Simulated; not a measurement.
Geometry optimisation: input, command and trajectory.

```yaml
crystal:
  lattice:
    - [4.2790297718, 0.0, 0.0]
    - [-2.1395148859, 3.705748486, 0.0]
    - [0.0, 0.0, 5.8677711536]
  atoms:
    - { symbol: Sb, position: [0.3333333333, 0.6666666667, 0.25] }
    - { symbol: Sb, position: [0.6666666667, 0.3333333333, 0.75] }
    - { symbol: Pd, position: [0.0, 0.0, 0.0] }
    - { symbol: Pd, position: [0.0, 0.0, 0.5] }
basis:
  ecutwfc: 420
kpoints:
  mp_grid: { grid: [12, 12, 8] }
hamiltonian:
  xc: pbe
scf:
  occupations: { method: gaussian, width: 0.1 }
output:
  forces: true
  stress: true
  eigenvalues: true
  write_density: true
  write_potential: true
  elf: true
  volumetric_format: npy
relax:
  adjacent_minimum: "off"
  f_tol: 0.01
  max_steps: 30
  cell: { stress_tol: 0.1, fix: [volume] }
```

```bash
dft run input.yaml --threads 1 --pin off --max-ram 2560MiB --backend cpu --events-out ev --progress --plain --runs-dir out
```

Computed with DFT PBE, scalar-relativistic, plane waves, PAW.

The volume is held at 1.1 times that of the relaxed cell.

Of 3 frames 3 are shown, positions in Å and forces in eV/Å; the SCF threshold varies from step to step. Steps run on the plane waves of an earlier cell, with a Pulay correction in the pressure. The basis is chosen afresh for the last frame, the zero of the energies, and at times for earlier ones too; energy and pressure step there, also at an unchanged geometry.

```xyz
4
Lattice="4.2790 0.0000 0.0000 -2.1395 3.7057 0.0000 0.0000 0.0000 5.8678" Properties=species:S:1:pos:R:3:forces:R:3 pbc="T T T" step=1 free_energy_over_end_meV_per_atom=0.02 pressure_GPa=-7.76
Sb    0.0000    2.4705    1.4669    0.0000    0.0000    0.0000
Sb    2.1395    1.2352    4.4008    0.0000    0.0000    0.0000
Pd    0.0000    0.0000    0.0000    0.0000    0.0000    0.0000
Pd    0.0000    0.0000    2.9339    0.0000    0.0000    0.0000
4
Lattice="4.2749 0.0000 0.0000 -2.1374 3.7022 0.0000 0.0000 0.0000 5.8792" Properties=species:S:1:pos:R:3:forces:R:3 pbc="T T T" step=2 free_energy_over_end_meV_per_atom=0.00 pressure_GPa=-7.76
Sb    0.0000    2.4681    1.4698    0.0000    0.0000    0.0000
Sb    2.1374    1.2341    4.4094    0.0000    0.0000    0.0000
Pd    0.0000    0.0000    0.0000    0.0000    0.0000    0.0000
Pd    0.0000    0.0000    2.9396    0.0000    0.0000    0.0000
4
Lattice="4.2749 0.0000 0.0000 -2.1374 3.7022 0.0000 0.0000 0.0000 5.8792" Properties=species:S:1:pos:R:3:forces:R:3 pbc="T T T" step=3 free_energy_over_end_meV_per_atom=0.00 pressure_GPa=-7.76
Sb    0.0000    2.4681    1.4698    0.0000    0.0000    0.0000
Sb    2.1374    1.2341    4.4094    0.0000    0.0000    0.0000
Pd    0.0000    0.0000    0.0000    0.0000    0.0000    0.0000
Pd    0.0000    0.0000    2.9396    0.0000    0.0000    0.0000
```

Time: 42 s on 1 thread of Intel(R) Xeon(R) Platinum 8375C CPU @ 2.90GHz (Ice Lake) (shared host), peak memory 0.63 GiB.